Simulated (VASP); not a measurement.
Runs of VASP 6.6.1 on Ti2O. The structure is trigonal, space group P-3m1 (No. 164). The conventional cell has a = 2.919 Å, b = 2.919 Å, c = 4.713 Å, α = 90.00°, β = 90.00°, γ = 120.00°. Ti (site symmetry 3m) is surrounded by 3 O at 2.14 Å. O (site symmetry -3m) has 6 Ti at 2.14 Å as nearest neighbours. 

| level | further INCAR settings | pressure (GPa) | largest force (eV/Å) |
| --- | --- | --- | --- |
| PBE | ALGO = Fast; EDIFF = 1e-06 | 12.1 | 1.06 |
| PW91 | ALGO = Fast; EDIFF = 1e-06 | (c) | 1.05 |
| revPBE | ALGO = Fast; EDIFF = 1e-06 | 15.6 | (a) |
| SCAN | ALGO = Normal; EDIFF = 1e-06 | 9.4 | (b) |
| BLYP | ALGO = Fast; EDIFF = 1e-06 | 18.5 | 0.76 |

Alike in all rows: task band structure; potentials or basis VASP PAW PBE potentials, release 64 (Ti_sv, O); no spin polarisation; cell as given; k mesh 10 × 10 × 6; cutoff (eV) 520; smearing fermi-dirac 0.05 eV.

**Question.** Estimate the missing entries.

**Answer.** (a) 0.97; (b) 0.95; (c) 11.8.

Caveats: the PAW data sets were made with another functional, which shifts forces and pressure a little (some runs); forces of over 1 eV/Å show positions far from the minimum, so gaps and moduli don't describe the material at rest (some runs).

Wall times with 3 atoms in the input: PW91 band structure, 96 s; revPBE band structure, 1.7 min; PBE band structure, 1.8 min; BLYP band structure, 2.4 min; SCAN band structure, 3.3 min. They ran on one MPI rank of Intel Xeon 6975P-C (Granite Rapids). Launch command: `mpirun -np 1 vasp_std > vasp.out`. This isn't a like-for-like benchmark. The hosts were shared with other jobs.
